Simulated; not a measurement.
# Settings compared: CsHgF₃

Launch command:

```bash
dft run input.yaml --threads 1 --pin off --max-ram 2560MiB --backend cpu --events-out ev --progress --plain --runs-dir out
```

The input file (plane waves):

```yaml
crystal:
  lattice:
    - [4.632148, 0.0, 0.0]
    - [0.0, 4.632148, 0.0]
    - [0.0, 0.0, 4.632148]
  atoms:
    - { symbol: Cs, position: [0.0, 0.0, 0.0] }
    - { symbol: Hg, position: [0.5, 0.5, 0.5] }
    - { symbol: F, position: [0.0, 0.5, 0.5] }
    - { symbol: F, position: [0.5, 0.0, 0.5] }
    - { symbol: F, position: [0.5, 0.5, 0.0] }
  symmetry: { tolerance: 0.0003 }
kpoints:
  mp_grid: { grid: [4, 4, 4], shift: [0, 0, 0] }
magnetization:
  spin_polarized: false
scf:
  occupations: { method: fermi_dirac }
hamiltonian:
  pseudopotentials: { kind: paw }
  xc: pbe
basis:
  ecutwfc: 420
output:
  forces: true
  stress: true
  eigenvalues: true
  write_density: true
  write_potential: true
  elf: true
  volumetric_format: npy
relax:
  max_steps: 40
  cell: {}
```

Origin of the cell: a database entry, scaled a little.

The smearing width isn't typed, so it takes its default of 0.1 eV.

Output of this run (shortened):

```
Pseudopotentials: kind: paw
Pseudopotential: Cs, paw, valence charge 9, recommended cutoff 420 eV (normal), Cs.paw
Pseudopotential: Hg, paw, valence charge 20, recommended cutoff 420 eV (normal), Hg.paw
Pseudopotential: F, paw, valence charge 7, recommended cutoff 420 eV (normal), F.paw
Functional definition: PBE
  exchange = pbe_x(kappa = kappa, mu = beta*pi^2/3)
  correlation = pbe_c(beta = beta)
Crystal: 5 atoms, lattice volume = 99.391 Å³
Basis set: ecut = 420 eV, 1935 PW (Γ), exchange–correlation on 64×64×64 points (8 copies of the dense FFT grid, shifted against one another)
Bands: 30, of which v1, the nominal top of the filled ones, is band 25 counted from 1 (24 counted from 0)
Symmetry: 48 space group operations
Space group: Pm-3m (ITA 221), of the structure as read, at distance tolerance 1.4e-3 Å
[… 7 lines left out …]
Initial density: superposition of atomic densities (neutral atoms: chi_scale 0, normalization atom), corrected by the library's trained network
Functional: x = pbe(κ = 0.804, μ = 0.219515), c = pbe(β = 0.066725)
SCF iter   1: F=—  HF=-21910.895345 eV  Δρ=5.06e-4  dr2=8.82e-5
SCF iter   2: F=—  HF=-21910.897607 eV  Δρ=3.97e-4  dr2=7.45e-5
SCF iter   3: F=—  HF=-21910.897655 eV  Δρ=1.97e-4  dr2=1.17e-5
SCF iter   4: F=—  HF=-21910.897748 eV  Δρ=9.59e-5  dr2=6.23e-6
SCF iter   5: F=—  HF=-21910.897747 eV  Δρ=4.06e-5  dr2=1.20e-6
SCF iter   6: F=—  HF=-21910.897747 eV  Δρ=1.42e-5  dr2=1.46e-7
SCF iter   7: F=-21910.897746 eV  HF=-21910.897746 eV  Δρ=4.09e-6  dr2=1.23e-8
relax step   1: F+E_penalty+E_count = -21910.897746 eV  Δ(F+E_penalty+E_count) = +0.000e0 eV  max|allowed force component| = 0.0 eV/Å  Δτ_max = 0.0000 Å  P = +1.170 GPa  Ω = 99.391 Å³  (7 SCF […]
relax step   2: F+E_penalty+E_count = -21910.899361 eV  Δ(F+E_penalty+E_count) = -1.614e-3 eV  max|allowed force component| = 0.0 eV/Å  Δτ_max = 0.0000 Å  P = -0.186 GPa  Ω = 101.804 Å³  ener […]
relax step   3: F+E_penalty+E_count = -21910.900338 eV  Δ(F+E_penalty+E_count) = -9.769e-4 eV  max|allowed force component| = 0.0 eV/Å  Δτ_max = 0.0000 Å  P = -0.005 GPa  Ω = 101.467 Å³  ener […]
relax step   4: F+E_penalty+E_count = -21910.905867 eV  Δ(F+E_penalty+E_count) = -5.529e-3 eV  max|allowed force component| = 0.0 eV/Å  Δτ_max = 0.0000 Å  P = +0.101 GPa  Ω = 101.467 Å³  stress off target by 1.01e-1 GPa […]
relax step   5: F+E_penalty+E_count = -21910.905496 eV  Δ(F+E_penalty+E_count) = +3.711e-4 eV  max|allowed force component| = 0.0 eV/Å  Δτ_max = 0.0000 Å  P = +0.007 GPa  Ω = 101.655 Å³  ener […]
relax step   6: F+E_penalty+E_count = -21910.905962 eV  Δ(F+E_penalty+E_count) = -4.663e-4 eV  max|allowed force component| = 0.0 eV/Å  Δτ_max = 0.0000 Å  P = +0.011 GPa  Ω = 101.655 Å³  stress off target by 1.08e-2 GPa […]
SCF 6 converged in 6 iterations: F = -21910.905962 eV  dr2 = 1.86e-11
basis re-selected at this cell: Δ(F+E_penalty+E_count) = -4.663e-4 eV, ΔP = +0.004 GPa vs the last step (what re-selecting the basis moved, of the pressure what is left beyond the Pulay corre […]
SCF converged after 6 iterations
Free energy (F): -21910.905962 eV
Harris-Foulkes:  -21910.905962 eV  (|F-HF|=5.82e-11)
Internal energy: -21910.903019 eV  (E = F + TS)
E sigma→0 (E₀):  -21910.904491 eV
Entropy (-TS):   -0.002943 eV (-0.589 meV/atom)
Fermi energy:    5.187024 eV
--- Per-component energies (eV) ---
  E_band       = -633.758455
  E_kinetic    = 1360.748567
  E_local      = -5893.430317  (includes V_loc(G=0)·N_el)
  E_nonlocal   = 327.319093
  E_hartree    = 2461.212809
  E_xc         = -632.174501
  E_vxc        = -692.835433  (∫ρ·V_xc dr)
  E_paw        = -15612.211479  (= ΣΔE_a)
  E_vpaw       = -657.993457  (= ΣTr[D̂ρ^β])
  E_aug_tail   = 0.007381  (compensation charges beyond the density's cutoff)
  E_ewald      = -3922.374572
  E_smearing   = -0.002943  (= −TS)
  Σ components = -21910.905962   (vs F -21910.905962, Δ=0.00e0)
--- Forces (eV/Å), atoms counted from 1 ---
  atom   1  Cs    -0.000000     0.000000    -0.000000
  atom   2  Hg    -0.000000     0.000000     0.000000
  atom   3  F     -0.000000    -0.000000    -0.000000
  atom   4  F      0.000000    -0.000000    -0.000000
  atom   5  F      0.000000    -0.000000    -0.000000
  max |Σ_I F_I| component: 0.0 eV/Å
--- Stress (GPa, compression-positive) ---
        0.010804       0.000000      -0.000000
        0.000000       0.010804      -0.000000
       -0.000000      -0.000000       0.010804
  P = ⅓ Tr σ = 0.0108 GPa (0.108 kbar)
--- Relaxed structure (4 steps of the walk, 4 accepted, 2 SCFs on fresh bases) ---
  F+E_penalty+E_count = -21910.905962 eV   max|allowed force component| = 0.0 eV/Å   (the final SCF, on the basis selected at the relaxed cell)
  cell:  # Å, volume = 101.6554 Å³
    - [4.667061, 0.0, 0.0]
    - [0.0, 4.667061, 0.0]
    - [0.0, 0.0, 4.667061]
  atoms:
    - { symbol: Cs, position: [0.0, 0.0, 0.0] }
    - { symbol: Hg, position: [0.5, 0.5, 0.5] }
    - { symbol: F, position: [0.0, 0.5, 0.5] }
    - { symbol: F, position: [0.5, 0.0, 0.5] }
    - { symbol: F, position: [0.5, 0.5, 0.0] }
```

The same input was run again with these changes:

1. `scf.convergence.dr2_threshold` default → 0.0001; `accuracy` default → medium
2. `scf.algorithm` default → direct_min
3. `kpoints.mp_grid.grid` [4, 4, 4] → [2, 2, 2]; `basis.ecutwfc` 420 → "250 eV"; `relax.f_tol` default → 0.1; `relax.max_displacement` default → 0.3
4. `scf.convergence.dr2_threshold` default → 0.0001; `scf.n_extra_bands` default → 4

```tsv
run	end	SCF iterations	volume (Å³/atom)	max force component (eV/Å)	moment (μB)	ΔE(σ→0) (meV/atom)
base	converged	36	20.33	0.000	–	0
1	converged	24	20.33	0.000	–	0.00
2	converged	26	20.33	0.000	–	0.00
3	converged	219	20.12	0.000	–	2153.36
4	converged	24	20.33	0.000	–	0.00
```

Energies are compared only where functional, datasets, charge and starting cell are the same.

Not properties of the system: run 3 (too coarse or loose: `kpoints.mp_grid.grid` = [2, 2, 2], `basis.ecutwfc` = "250 eV").

Caveats of the base run: no spin-orbit coupling, though heavy elements are present; the relaxation held the start's symmetry, so the end may be a saddle point.

Run 1: the SCF threshold is loose for forces.
Run 3: the cutoff lies below the datasets' advice; the k mesh is coarse if the cell is a metal.
Run 4: the SCF threshold is loose for forces.

The base run ran for 25 s of wall time on 1 CPU thread(s) of a shared host, from the program's own first density.
